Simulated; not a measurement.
LaGa2:

```xyz
3
Lattice="4.3200 0.0000 0.0000 -2.1600 3.7412 0.0000 0.0000 0.0000 4.4160" Properties=species:S:1:pos:R:3 pbc="T T T"
La    0.0000    0.0000    0.0000
Ga    2.1600    1.2471    2.2080
Ga    0.0000    2.4942    2.2080
```

```yaml
Program: an electronic-structure code
Task: single point
Functional: PBE
Potentials_or_basis: built-in PAW
Cutoff: "420 eV (not typed: the program's choice for these potentials)"
k_mesh: 7 × 7 × 6
Occupations: fermi-dirac, width 0.05 eV
Spin: no spin polarisation
```

On this cell: pressure 1.0 GPa; largest force under 0.003 eV/Å; band gap on the k mesh none (metal or under the smearing width).

The same run follows on a disturbed copy (atoms moved at random, drawn with an rms of 0.05 Å):

```
La Ga
1.0
     4.32000    0.00000    0.00000
    -2.16000    3.74123    0.00000
     0.00000    0.00000    4.41600
La Ga
1 2
Cartesian
  -0.0607 -0.0318 -0.0233
  2.1572 1.2440 2.1821
  0.0089 2.5174 2.1572
```

Task: What does the disturbed cell give?

Result: The energy (extrapolated to zero smearing) moves by +5.0 meV/atom; pressure 1.1 GPa; largest force 0.351 eV/Å; band gap on the k mesh none (metal or under the smearing width).

Forces in eV/Å, atoms in the order of the input:
```
La   0.254  0.163 -0.052
Ga  -0.041  0.115  0.019
Ga  -0.213 -0.278  0.033
```

Stress tensor (GPa, compression positive):
```
 0.64 -0.09 -0.04
-0.09  1.14 -0.02
-0.04 -0.02  1.38
```

Run times: of two timed runs behind this (PBE single point; inputs of 3 atoms), the shorter needed 1.8 s of wall time and the longer 12 s, on 2 threads of Arm Neoverse V1. Launch command: `dft run input.yaml --threads 2 --pin off --max-ram 5120MiB --backend cpu --events-out ev --progress --plain --runs-dir out`. The hosts were shared, and the program was a development build.
